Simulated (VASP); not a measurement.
## PbO (Litharge) under changes of volume

One of the cells (21.071 Å³/atom); the others are scaled copies at fixed shape and fractional positions:

```
CELL_PARAMETERS angstrom
3.99659 0.00000 0.00000
0.00000 3.99659 0.00000
0.00000 0.00000 5.27665
ATOMIC_POSITIONS crystal
Pb 0.50000 0.00000 0.77455
Pb 0.00000 0.50000 0.22545
O 0.50000 0.50000 0.00000
O 0.00000 0.00000 0.00000
```

```yaml
Program: VASP 6.6.1
Functional: r2SCAN
Potentials_or_basis: VASP PAW PBE potentials, release 64 (Pb_d, O)
Cutoff: 520 eV
k_mesh: 6 × 6 × 6
Occupations: gaussian, width 0.02 eV
Spin: no spin polarisation
```

| volume (Å³/atom) | energy over the lowest point (meV/atom) | pressure (GPa) | gap on the mesh (eV) | largest force (eV/Å) |
| --- | --- | --- | --- | --- |
| 20.228 | 10.20 | 3.7 | 1.73 | 0.620 |
| 20.649 | 2.71 | 1.8 | 1.76 | 0.301 |
| 21.071 | 0.00 | 0.0 | 1.79 | 0.006 |
| 21.492 | 1.56 | -1.5 | 1.81 | 0.267 |
| 21.913 | ? | ? | ? | ? |

Problem. What does the run at 21.913 Å³/atom give?

Solution. Energy over the lowest point 6.99 meV/atom; pressure -2.9 GPa; gap on the mesh 1.83 eV; largest force 0.521 eV/Å.

Worked out: A Birch-Murnaghan fit of order 2 (a polynomial in V^(-2/3)) to the other rows has its minimum at 21.12 Å³/atom with B0 = V·E''(V) = 81 GPa at fixed shape and positions, which overstates the stiffness. It gives 7.03 meV/atom at 21.913 Å³/atom, against the run's 6.99, and -dE/dV = -2.8 GPa, against -2.9. A straight line through the other rows of the gap, of slope 1.34 eV per unit of ln V, extrapolates to 1.84 eV, against the run's 1.83.

Energies are extrapolated to zero smearing.

Caveats: the PAW data sets were made with another functional, which shifts forces and pressure a little; spin-orbit coupling is left out, which as a rule narrows the gap of such compounds by several tenths of an eV.

A mesh can miss the band edges.

Timing: 5 timed runs behind this (r2SCAN equation of state; inputs of 4 atoms) took 84 to 87 s of wall time each (median 85 s), on 2 MPI ranks of Intel Xeon 6975P-C (Granite Rapids). Launch command: `mpirun -np 2 vasp_std > vasp.out`. The hosts were shared with other jobs, which can slow a run.
